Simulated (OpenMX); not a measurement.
# CoTe2 (P-3m1) in OpenMX: reference runs

Aim: a first look at CoTe2 with PBE, on the cell as given and on a disturbed one.

Everything below comes from runs of OpenMX 3.8.5. Logs are shortened: lines on timing, memory, paths and dates and some standing lists are left out, and cuts for length are marked.

**1. Starting point**

The structure is trigonal, space group P-3m1 (No. 164). Conventional cell: a = 3.757 Å, b = 3.757 Å, c = 5.628 Å, α = 90.00°, β = 90.00°, γ = 120.00°. Te (site symmetry 3m) is surrounded by 3 Co at 2.54 Å. Around Co (site symmetry -3m) lie 6 Te at 2.54 Å.

Measurements of this composition are mostly on another form, of space group No. 58.

**2. Single point, PBE, collinear spin, ferromagnetic start**

Contents of CoTe2.dat:

```
System.CurrrentDirectory             ./
System.Name                          CoTe2
DATA.PATH                            ./DFT_DATA13
level.of.stdout                      1
level.of.fileout                     0
Species.Number                       2
<Definition.of.Atomic.Species
  Te  Te7.0-s3p2d2f1         Te_PBE13
  Co  Co6.0H-s3p2d2          Co_PBE13H
Definition.of.Atomic.Species>

Atoms.Number                         3
Atoms.SpeciesAndCoordinates.Unit     FRAC
<Atoms.SpeciesAndCoordinates
    1  Te    0.3333333333    0.6666666667    0.2353795700   8.000  8.000
    2  Te    0.6666666667    0.3333333333    0.7646204300   8.000  8.000
    3  Co    0.0000000000    0.0000000000    0.0000000000   9.500  7.500
Atoms.SpeciesAndCoordinates>

Atoms.UnitVectors.Unit               Ang
<Atoms.UnitVectors
     3.7573615681    0.0000000000    0.0000000000
    -1.8786807840    3.2539705691    0.0000000000
     0.0000000000    0.0000000000    5.6277571790
Atoms.UnitVectors>

scf.XcType                           GGA-PBE
scf.SpinPolarization                 on
scf.ElectronicTemperature            580.226
scf.energycutoff                     500.0
scf.maxIter                          160
scf.EigenvalueSolver                 band
scf.Kgrid                            9 9 5
scf.Mixing.Type                      rmm-diisk
scf.Init.Mixing.Weight               0.01
scf.Min.Mixing.Weight                0.001
scf.Max.Mixing.Weight                0.2
scf.Mixing.History                   40
scf.Mixing.StartPulay                15
scf.criterion                        1.0e-8
scf.stress.tensor                    on
MD.Type                              nomd
```

Potentials or basis: OpenMX 2013 PBE set, Te7.0-s3p2d2f1, Co6.0H-s3p2d2, grid cutoff 500 Ry.

Started as:

```bash
openmx CoTe2.dat -nt 1 > CoTe2.std
```

CoTe2.out:

```text
Required cutoff energy (Ryd) for 3D-grids = 500.0000
      Used cutoff energy (Ryd) for 3D-grids = 528.5668, 528.5668, 490.8558
  Num. of grids of a-, b-, and c-axes = 45, 45, 75

  Num.Grid1.    45
  Num.Grid2.    45
  Num.Grid3.    75

  Cell_Volume =    464.331842669768 (Bohr^3)
  GridVol     =      0.003057329005 (Bohr^3)
  Cell vectors (bohr) of the grid cell (gtv)
    gtv_a =  0.157786306749,  0.000000000000,  0.000000000000
    gtv_b = -0.078893153373,  0.136646950011,  0.000000000000
    gtv_c =  0.000000000000,  0.000000000000,  0.141798919981
    |gtv_a| =  0.157786306749
    |gtv_b| =  0.157786306746
    |gtv_c| =  0.141798919981

***********************************************************

***********************************************************
                  SCF history at MD= 1
***********************************************************

   SCF=   1  NormRD=  1.000000000000  Uele= -56.652347051834
   SCF=   2  NormRD=  7.393870684355  Uele= -56.766795940783
   SCF=   3  NormRD=  7.346199325926  Uele= -56.774948522855
   SCF=   4  NormRD=  5.419227580649  Uele= -57.426418066256
   SCF=   5  NormRD=  5.298739784085  Uele= -57.702262227948
   SCF=   6  NormRD=  4.318688008531  Uele= -57.608900511775
   SCF=   7  NormRD=  4.275035637817  Uele= -57.886437250999
   SCF=   8  NormRD=  3.400840067204  Uele= -57.689674769096
   SCF=   9  NormRD=  3.605078587179  Uele= -58.013148635761
   SCF=  10  NormRD=  2.964286385560  Uele= -57.870108411712
[... 13 lines left out ...]
   SCF=  24  NormRD=  0.000191507908  Uele= -57.959966885090
   SCF=  25  NormRD=  0.000039873880  Uele= -57.959931095597
   SCF=  26  NormRD=  0.000007237435  Uele= -57.959933699196
   SCF=  27  NormRD=  0.000003307048  Uele= -57.959932970487
   SCF=  28  NormRD=  0.000002152884  Uele= -57.959933408828
   SCF=  29  NormRD=  0.000001202500  Uele= -57.959933488762
   SCF=  30  NormRD=  0.000000691701  Uele= -57.959933450278
   SCF=  31  NormRD=  0.000000290830  Uele= -57.959933499332
   SCF=  32  NormRD=  0.000000085891  Uele= -57.959933521892
   SCF=  33  NormRD=  0.000000011782  Uele= -57.959933521464

***********************************************************
        Total energy (Hartree) at MD = 1
***********************************************************

  Uele.        -57.959933521464

  Ukin.        204.996228780902
  UH0.       -2849.902993698696
  UH1.           0.018874645930
  Una.        -156.346057673352
  Unl.         -55.936850035597
  Uxc0.        -25.175206572680
  Uxc1.        -25.175206570959
  Ucore.      2563.240600612842
  Uhub.          0.000000000000
  Ucs.           0.000000000000
  Uzs.           0.000000000000
  Uzo.           0.000000000000
  Uef.           0.000000000000
  UvdW           0.000000000000
  Utot.       -344.280610511610

  Note:
[... 19 lines left out ...]
  (see also PRB 72, 045121(2005) for the energy contributions)

  Chemical potential (Hartree)      -0.161866264215

***********************************************************
           Eigenvalues (Hartree) of SCF KS-eq.
***********************************************************

   Chemical Potential (Hatree) =  -0.16186626421471
   Number of States            =  49.00000000000000
   Eigenvalues
              Up-spin           Down-spin

   kloop=0
   k1=  -0.44444 k2=  -0.44445 k3=  -0.40000

    1   -3.62975832536540  -3.62975832522254
    2   -2.28485517462937  -2.28485517451951
    3   -2.28431018819051  -2.28431018802861
    4   -2.28404067615932  -2.28404067599632
    5   -1.52053527206451  -1.52053527203565
    6   -1.52041130141958  -1.52041130139136
[... 23 lines left out ...]
   30    0.09071565401154   0.09071565444079
   31    0.12062700329002   0.12062700368537
   [... 40 higher levels ...]

   kloop=1
   k1=  -0.44444 k2=  -0.44445 k3=  -0.20000

    1   -3.62975794246976  -3.62975794232690
    2   -2.28485689991685  -2.28485689980700
    3   -2.28431095096305  -2.28431095080115
    4   -2.28404058534302  -2.28404058518001
    5   -1.52062625702825  -1.52062625699959
    6   -1.52047760842424  -1.52047760839572
[... 23 lines left out ...]
   30    0.09520146443231   0.09520146482510
   31    0.16524614287767   0.16524614322566
   [... 40 higher levels ...]

   [... 200 further k-points ...]

   kloop=202
   k1=   0.00000 k2=  -0.00000 k3=   0.00000

    1   -3.62971055818837  -3.62971055804550
    2   -2.28459097497825  -2.28459097486867
    3   -2.28380856840022  -2.28380856823806
    4   -2.28375129383408  -2.28375129367108
    5   -1.52040166012627  -1.52040166009682
    6   -1.52038620774287  -1.52038620771418
[... 23 lines left out ...]
   30    0.09985894272950   0.09985894302465
   31    0.10807607072545   0.10807607108793
   [... 40 higher levels ...]

***********************************************************
                   Mulliken populations
***********************************************************

  Total spin moment (muB)   0.000000005

                    Up spin      Down spin     Sum           Diff
      1   Te      8.045542290  8.045542289  16.091084579   0.000000002
      2   Te      8.045542290  8.045542289  16.091084579   0.000000002
      3   Co      8.408915422  8.408915420  16.817830842   0.000000001

 Sum of MulP: up   =    24.50000 down          =    24.50000
              total=    49.00000 ideal(neutral)=    49.00000

  Decomposed Mulliken populations

    1   Te          Up spin      Down spin     Sum           Diff
            multiple
  s           0    0.943555581  0.943555581   1.887111162  -0.000000000
   sum over m      0.943555581  0.943555581   1.887111162  -0.000000000
  s           1   -0.002693217 -0.002693217  -0.005386433   0.000000000
   sum over m     -0.002693217 -0.002693217  -0.005386433   0.000000000
  s           2   -0.001069876 -0.001069876  -0.002139752   0.000000000
   sum over m     -0.001069876 -0.001069876  -0.002139752   0.000000000
   sum over m+mul  0.939792488  0.939792488   1.879584977  -0.000000000
  px          0    0.633859524  0.633859523   1.267719047   0.000000000
  py          0    0.634331862  0.634331862   1.268663723   0.000000000
  pz          0    0.651501139  0.651501139   1.303002278   0.000000000
   sum over m      1.919692525  1.919692524   3.839385049   0.000000001
  px          1   -0.003958109 -0.003958109  -0.007916219   0.000000000
  py          1   -0.003960585 -0.003960585  -0.007921170   0.000000000
  pz          1   -0.002525573 -0.002525573  -0.005051145   0.000000000
   sum over m     -0.010444267 -0.010444267  -0.020888534   0.000000000
   sum over m+mul  1.909248258  1.909248257   3.818496515   0.000000001
  d3z^2-r^2   0    1.000069721  1.000069721   2.000139443   0.000000000
  dx^2-y^2    0    1.000127639  1.000127639   2.000255279   0.000000000
  dxy         0    1.000159794  1.000159794   2.000319588   0.000000000
  dxz         0    1.000171834  1.000171834   2.000343668   0.000000000
  dyz         0    1.000169661  1.000169661   2.000339323   0.000000000
   sum over m      5.000698651  5.000698651  10.001397301   0.000000000
  d3z^2-r^2   1    0.037873404  0.037873404   0.075746808   0.000000000
  dx^2-y^2    1    0.035015337  0.035015337   0.070030674   0.000000000
  dxy         1    0.034954516  0.034954516   0.069909032   0.000000000
  dxz         1    0.030711944  0.030711944   0.061423888   0.000000000
  dyz         1    0.030756837  0.030756837   0.061513675   0.000000000
   sum over m      0.169312039  0.169312038   0.338624077   0.000000000
   sum over m+mul  5.170010689  5.170010689  10.340021378   0.000000000
  f5z^2-3r^2  0    0.000052463  0.000052463   0.000104926   0.000000000
  f5xz^2-xr^2 0    0.009743073  0.009743073   0.019486147   0.000000000
  f5yz^2-yr^2 0    0.009745280  0.009745280   0.019490561   0.000000000
  fzx^2-zy^2  0    0.003071866  0.003071866   0.006143731   0.000000000
  fxyz        0    0.003052292  0.003052292   0.006104585   0.000000000
  fx^3-3*xy^2 0    0.002280244  0.002280244   0.004560488   0.000000000
  f3yx^2-y^3  0   -0.001454364 -0.001454364  -0.002908728   0.000000000
   sum over m      0.026490855  0.026490854   0.052981709   0.000000000
   sum over m+mul  0.026490855  0.026490854   0.052981709   0.000000000

    2   Te          Up spin      Down spin     Sum           Diff
            multiple
  s           0    0.943555581  0.943555581   1.887111162  -0.000000000
   sum over m      0.943555581  0.943555581   1.887111162  -0.000000000
  s           1   -0.002693217 -0.002693217  -0.005386433   0.000000000
   sum over m     -0.002693217 -0.002693217  -0.005386433   0.000000000
  s           2   -0.001069876 -0.001069876  -0.002139752   0.000000000
   sum over m     -0.001069876 -0.001069876  -0.002139752   0.000000000
   sum over m+mul  0.939792488  0.939792488   1.879584977  -0.000000000
  px          0    0.633859524  0.633859524   1.267719047   0.000000000
  py          0    0.634331862  0.634331862   1.268663723   0.000000000
  pz          0    0.651501139  0.651501139   1.303002278   0.000000000
   sum over m      1.919692525  1.919692524   3.839385049   0.000000001
  px          1   -0.003958109 -0.003958109  -0.007916219   0.000000000
  py          1   -0.003960585 -0.003960585  -0.007921170   0.000000000
  pz          1   -0.002525573 -0.002525573  -0.005051145   0.000000000
   sum over m     -0.010444267 -0.010444267  -0.020888534   0.000000000
   sum over m+mul  1.909248258  1.909248257   3.818496515   0.000000001
  d3z^2-r^2   0    1.000069721  1.000069721   2.000139443   0.000000000
  dx^2-y^2    0    1.000127639  1.000127639   2.000255279   0.000000000
  dxy         0    1.000159794  1.000159794   2.000319588   0.000000000
  dxz         0    1.000171834  1.000171834   2.000343668   0.000000000
  dyz         0    1.000169661  1.000169661   2.000339323   0.000000000
   sum over m      5.000698651  5.000698651  10.001397301   0.000000000
  d3z^2-r^2   1    0.037873404  0.037873404   0.075746808   0.000000000
  dx^2-y^2    1    0.035015337  0.035015337   0.070030674   0.000000000
  dxy         1    0.034954516  0.034954516   0.069909032   0.000000000
  dxz         1    0.030711944  0.030711944   0.061423888   0.000000000
  dyz         1    0.030756837  0.030756837   0.061513675   0.000000000
   sum over m      0.169312039  0.169312038   0.338624077   0.000000000
   sum over m+mul  5.170010689  5.170010689  10.340021378   0.000000000
  f5z^2-3r^2  0    0.000052463  0.000052463   0.000104926   0.000000000
  f5xz^2-xr^2 0    0.009743073  0.009743073   0.019486147   0.000000000
  f5yz^2-yr^2 0    0.009745280  0.009745280   0.019490561   0.000000000
  fzx^2-zy^2  0    0.003071866  0.003071866   0.006143731   0.000000000
  fxyz        0    0.003052292  0.003052292   0.006104585   0.000000000
  fx^3-3*xy^2 0    0.002280244  0.002280244   0.004560488   0.000000000
  f3yx^2-y^3  0   -0.001454364 -0.001454364  -0.002908728   0.000000000
   sum over m      0.026490855  0.026490854   0.052981709   0.000000000
   sum over m+mul  0.026490855  0.026490854   0.052981709   0.000000000

    3   Co          Up spin      Down spin     Sum           Diff
            multiple
  s           0    0.998299758  0.998299758   1.996599516   0.000000000
   sum over m      0.998299758  0.998299758   1.996599516   0.000000000
  s           1    0.221478997  0.221478997   0.442957994   0.000000000
   sum over m      0.221478997  0.221478997   0.442957994   0.000000000
  s           2   -0.004847610 -0.004847610  -0.009695219   0.000000000
   sum over m     -0.004847610 -0.004847610  -0.009695219   0.000000000
   sum over m+mul  1.214931146  1.214931146   2.429862291   0.000000000
  px          0    0.997669679  0.997669679   1.995339358   0.000000000
  py          0    0.997693691  0.997693691   1.995387381   0.000000000
  pz          0    0.997519605  0.997519605   1.995039211   0.000000000
   sum over m      2.992882975  2.992882975   5.985765950   0.000000000
  px          1    0.077954775  0.077954775   0.155909549   0.000000000
  py          1    0.078283384  0.078283384   0.156566768   0.000000000
  pz          1    0.095607761  0.095607761   0.191215522  -0.000000000
   sum over m      0.251845920  0.251845919   0.503691839   0.000000000
   sum over m+mul  3.244728895  3.244728895   6.489457789   0.000000000
  d3z^2-r^2   0    0.883687076  0.883687076   1.767374153   0.000000000
  dx^2-y^2    0    0.808474130  0.808474129   1.616948259   0.000000000
  dxy         0    0.810031842  0.810031841   1.620063683   0.000000000
  dxz         0    0.718455205  0.718455205   1.436910410  -0.000000000
  dyz         0    0.718510855  0.718510855   1.437021710  -0.000000000
   sum over m      3.939159108  3.939159107   7.878318215   0.000000001
  d3z^2-r^2   1    0.000507282  0.000507282   0.001014564   0.000000000
  dx^2-y^2    1    0.001670161  0.001670161   0.003340322   0.000000000
  dxy         1    0.001758572  0.001758572   0.003517143   0.000000000
  dxz         1    0.003058234  0.003058234   0.006116468   0.000000000
  dyz         1    0.003102025  0.003102025   0.006204050   0.000000000
   sum over m      0.010096273  0.010096273   0.020192547   0.000000000
   sum over m+mul  3.949255381  3.949255380   7.898510761   0.000000001

***********************************************************
       xyz-coordinates (Ang) and forces (Hartree/Bohr)
***********************************************************

<coordinates.forces
  3
    1    Te    -0.00000   2.16931   1.32466   0.000109700447 -0.000098561619  0.012740756398
    2    Te     1.87868   1.08466   4.30310  -0.000109700367  0.000098561618 -0.012740756396
    3    Co     0.00000   0.00000   0.00000  -0.000000000079  0.000000000000  0.000000000002
coordinates.forces>

***********************************************************
       Fractional coordinates of the final structure
***********************************************************

     1     Te     0.33333333330000   0.66666666670000   0.23537957000000
     2     Te     0.66666666670000   0.33333333330000   0.76462043000000
     3     Co     0.00000000000000   0.00000000000000   0.00000000000000
```

Wall time 8.5 min (1 thread of Arm Neoverse V1, shared host); peak memory 1.5 GiB.

What came out:

```
Free energy            : -9368.3664 eV
Pressure               : 4.7 GPa
Largest force          : 0.655 eV/Å
Band gap on the k mesh : none (metal or under the smearing width)
Net moment             : 0.00 μB per cell
Mulliken charges       : Te -0.09; Co +0.18 e
```

Forces on the atoms (eV/Å):
```
Te   0.006 -0.005  0.655
Te  -0.006  0.005 -0.655
Co   0.000  0.000  0.000
```

Caveat: Mulliken charges move with the basis; the starting moments collapsed, and a magnetic state may lie lower; this functional lacks dispersion, which binds the layers, so the pressure and a relaxed spacing across them are unreliable; the basis of atomic orbitals isn't converged, which shifts pressures, moduli and gaps. Spin-orbit coupling is left out, which matters for the levels of Te.

(Part 1 of 2 ends here.)
